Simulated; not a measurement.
AlGaAs$_{2}$ with In: from mixing energies to a miscibility estimate

All numbers below come from an electronic-structure code, DFT r2SCAN, scalar-relativistic, plane waves, PAW. (500 eV cutoff, 4×6×6 k-mesh, Gaussian smearing of 0.02 eV, no spin polarisation)

Starting point, cell and atoms relaxed:

```
CELL_PARAMETERS angstrom
0.00000 -2.31622 6.55025
0.00000 -6.94866 0.00000
6.01772 -3.47433 0.00000
ATOMIC_POSITIONS crystal
Al 0.99910 0.66697 0.66667
Al 0.99910 0.33363 0.33333
Al 0.99910 0.00030 0.00000
Ga 0.50063 0.16646 0.66667
Ga 0.50063 0.83312 0.33333
Ga 0.50063 0.49979 0.00000
As 0.37459 0.54180 0.66667
As 0.37459 0.20847 0.33333
As 0.37459 0.87514 0.00000
As 0.87569 0.04144 0.66667
As 0.87569 0.70810 0.33333
As 0.87569 0.37477 0.00000
```

In takes some of the 3 Ga sites (atoms counted from 1 above); cell and atoms relax within the symmetry of each ordered start. Mixing energies are taken at zero smearing, per mixed site, over the two end members in this structure (R3m (160); 22.82 and 25.56 Å³/atom), which needn't be the usual structure of either.

The lowest cell of each fraction:

```
x(In) sites with In  ΔH (meV/site)
0.333              6           -6.2
0.667            4 5           -4.9
```

Problem. Read these as a regular solution, ΔH = Ω x(1 − x). What Ω does each fraction give, and does one Ω describe them?

Solution.
| x(In) | x(1 − x) | Ω (meV) | ideal entropy (k_B/site) |
| --- | --- | --- | --- |
| 0.333 | 0.2222 | -28 | 0.637 |
| 0.667 | 0.2222 | -22 | 0.637 |

A least-squares fit gives Ω = -25 meV. The values spread by 6 meV, so the parabola is a rough summary: ordered cells differ in their arrangement as well as their fraction, and the curve can be lopsided.

Problem. What does that say about mixing at finite temperature?

Solution. ΔH < 0 at all fractions computed: these ordered cells lie below the end members, which points to ordering rather than separation on cooling, though a random alloy needn't have ΔH < 0. The scale |Ω|/2k_B = 150 K shows how far up ordering could reach in mean field, but these are already ordered cells, so a random alloy would lie higher. The estimate takes small ordered cells for a random alloy and leaves out vibrations, short-range order, melting and other structures, so it gives a scale, not a phase diagram.

Problem. The gaps are 1.34 eV at x = 0, 1.06 eV at x = 1 and 1.34 eV at 0.333, 1.25 eV at 0.667. What bowing parameter b in E_g = (1 − x)E_0 + xE_1 − b x(1 − x) follows?

Solution. b = -0.42 eV at x = 0.333, b = -0.44 eV at x = 0.667. Ordering folds bands and often lowers the gap further than a random alloy does, so these tend to be upper values. Gaps are generalised Kohn–Sham gaps over the whole zone.

Cost: 4 runs of about 31 core-minutes in all, on Oxide Virtual Turin-like Processor (Zen 5) (shared hosts).